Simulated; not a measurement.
Crystal: HfS2.

```xyz
3
Lattice="3.6397 0.0000 0.0000 -1.8198 3.1520 0.0000 0.0000 0.0000 6.0556" Properties=species:S:1:pos:R:3 pbc="T T T"
Hf    0.0000    0.0000    0.0000
S     0.0000    2.1014    1.4294
S     1.8198    1.0507    4.6262
```

The cell is a database's computed one.

Base run:

* Program: an electronic-structure code
* Functional: LDA
* Potentials or basis: built-in PAW
* Cutoff: 420 eV (not typed: the program's choice for these potentials)
* k mesh: 6 × 6 × 4
* Occupations: fermi-dirac, width 0.05 eV
* Spin: spin-orbit coupling, no magnetisation

Its results: band gap on the k mesh 0.97 eV, indirect (least direct gap 1.77 eV); pressure -4.0 GPa; largest force 0.233 eV/Å.

Q: The run is repeated on the same cell with these changes: functional from LDA to PBE. What comes out?

A: Band gap on the k mesh 1.15 eV, indirect (least direct gap 1.95 eV); pressure 1.8 GPa; largest force 0.196 eV/Å.

PBE binds less tightly than LDA, so the same cell stands under more pressure.

Caveats: the PAW data sets come from PBE, with cores solved anew for the run's functional, which leaves a small shift of forces and pressure (some runs); this functional lacks dispersion, which binds the layers, so the pressure and a relaxed spacing across them are unreliable (some runs).

Wall times with 3 atoms in the input: LDA band structure with spin-orbit coupling, 72 s; PBE band structure with spin-orbit coupling, 81 s. They ran on 2 threads of Intel Xeon at 2.5 GHz (Skylake/Cascade Lake). This isn't a like-for-like benchmark. The hosts were shared, and the program was a development build.
